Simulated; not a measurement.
**What a change of settings does to a run on Na**

Structure: COD 9011002, as refined from experiment and not relaxed. The listed cell was then made from it by scaling, straining or moving an atom.

First run: DFT, PBE, all-electron LAPW, scalar-relativistic.

Command: `dft run input.yaml --threads 1 --pin off --max-ram 2048MiB --backend cpu --events-out ev --progress --plain --runs-dir out` The run took 3.8 s on 1 thread of Arm Neoverse V1, on a shared host, peak memory 0.22 GiB.

```yaml
crystal:
  lattice:
    - [-2.096325, 2.1175, 2.1175]
    - [2.1175, -2.096325, 2.1175]
    - [2.1175, 2.1175, -2.096325]
  atoms:
    - { symbol: Na, position: [0.0, 0.0, 0.0] }
kpoints:
  mp_grid: { grid: [11, 11, 11] }
scf:
  occupations: { method: fermi_dirac, width: 0.03 }
hamiltonian:
  xc: pbe
  pseudopotentials: { kind: all_electron, lapw: { basis_error: 0.0005 } }
output:
  forces: true
  stress: true
  eigenvalues: true
```

Result: converged; pressure -0.20 GPa; 6 SCF iterations.

The input is then changed:

```diff
@@ -6,8 +6,10 @@
   atoms:
     - { symbol: Na, position: [0.0, 0.0, 0.0] }
+  symmetry: { detect: false }
 kpoints:
-  mp_grid: { grid: [11, 11, 11] }
+  mp_grid: { grid: [6, 6, 6] }
 scf:
   occupations: { method: fermi_dirac, width: 0.03 }
+  n_extra_bands: 32
 hamiltonian:
   xc: pbe
```

Task: Predict the outcome of the changed run.

Result: It converged; pressure -0.10 GPa; 6 SCF iterations.

The results part of its log:

```
SCF 1 converged in 6 iterations: F = -4420.040873 eV  dr2 = 4.32e-8
SCF converged after 6 iterations
Free energy (F): -4420.040873 eV
Harris-Foulkes:  -4420.040873 eV  (|F-HF|=2.23e-8)
Internal energy: -4420.033222 eV  (E = F + TS)
E sigma→0 (E₀):  -4420.037047 eV
Entropy (-TS):   -0.007651 eV (-7.651 meV/atom)
Fermi energy:    1.526290 eV
--- Per-component energies (eV) ---
  E_band       = -243.448462
  E_kinetic    = 4422.892795
  E_xc         = -390.655901
  E_electrostatic = -8452.270116  (all electrons and nuclei)
  E_smearing   = -0.007651  (= −TS)
  E_closure    = 0.000000  (closes the sum)
  E_atoms      = -4418.770368  (free atoms, spherical and without spin; not in F)
  Σ components = -4420.040873   (vs F -4420.040873, Δ=0.00e0)
  Basis errors (estimates in eV, not in F): energy 1.8e-5 per atom: plane waves 1.4e-5 (7.4e-6 summed), levels above the bands 0.0e0, relativity 2.6e-9, radial functions 3.4e-6, core shells 4.3e-15; eigenvalues (radial functions only) 1.5e-4; not estimated: angular momenta, meshes, grids; target (lapw.basis_error) 5.0e-4; muffin-tin radii Na 1.828 Å
--- Forces (eV/Å), atoms counted from 1 ---
  atom   1  Na    -0.00000000    -0.00000000    -0.00000000
  max |Σ_I F_I| component: 7.94e-16 eV/Å
--- Stress (GPa, compression-positive) ---
       -0.101233       0.334810       0.334810
        0.334810      -0.101233       0.334810
        0.334810       0.334810      -0.101233
  P = ⅓ Tr σ = -0.1012 GPa (-1.012 kbar)
--- Band table (eV; the first three rows and the last of 112) ---
  k-point 0: bands = ["-51.5251", "-23.4315", "-23.4315", "-23.4293", "-1.7299", "13.0244", "13.0244", "13.1176", "14.0818", "14.0818", "14.4886", "14.4886", "14.7533", "14.7561", "15.0526", "15.0526", "20.9066", "28.2949", "28.2949", "31.2334", "31.2785", "31.2785", "34.3172", "40.1365", "40.6681", "40.6681", "44.7639", "44.7639", "44.8824", "46.3149", "46.3149", "47.0754", "47.1244", "47.1244", "47.1601", "47.1601", "47.1647"]
  k-point 1: bands = ["-51.5246", "-23.4384", "-23.4330", "-23.4314", "-1.2557", "9.3398", "11.4028", "11.9266", "12.2983", "13.1663", "15.1258", "15.3197", "16.8917", "17.0175", "17.4708", "19.1518", "22.3733", "25.1109", "26.3355", "30.8750", "31.4958", "35.1645", "36.6451", "37.7245", "38.4297", "38.6676", "39.2029", "40.7652", "41.2923", "41.8997", "44.8545", "45.7854", "46.2973", "46.7298", "47.9360", "48.3632", "48.7104"]
  k-point 2: bands = ["-51.5238", "-23.4542", "-23.4384", "-23.4315", "0.1427", "5.5180", "10.0795", "10.8883", "11.0638", "12.1511", "16.3715", "16.4876", "20.2671", "20.3146", "21.2497", "21.6051", "22.4821", "24.7428", "26.9787", "30.1686", "31.6261", "31.7168", "32.4827", "33.5275", "34.9740", "37.2766", "38.0669", "40.4538", "41.0267", "41.4028", "43.8707", "44.1676", "45.5060", "46.2312", "47.1296", "49.0425", "50.0253"]
  k-point 111: bands = ["-51.5219", "-23.4562", "-23.4562", "-23.4511", "5.9762", "5.9762", "6.3004", "6.3004", "6.3303", "8.9956", "20.3449", "20.7959", "20.7959", "22.0365", "23.1242", "23.5571", "23.5571", "26.8572", "33.0660", "33.0660", "35.6710", "35.6710", "35.7238", "37.7919", "37.7919", "38.1027", "38.4280", "38.4280", "38.9398", "39.2258", "39.2314", "39.2314", "39.7554", "39.7554", "39.7588", "40.1853", "40.1853"]
```
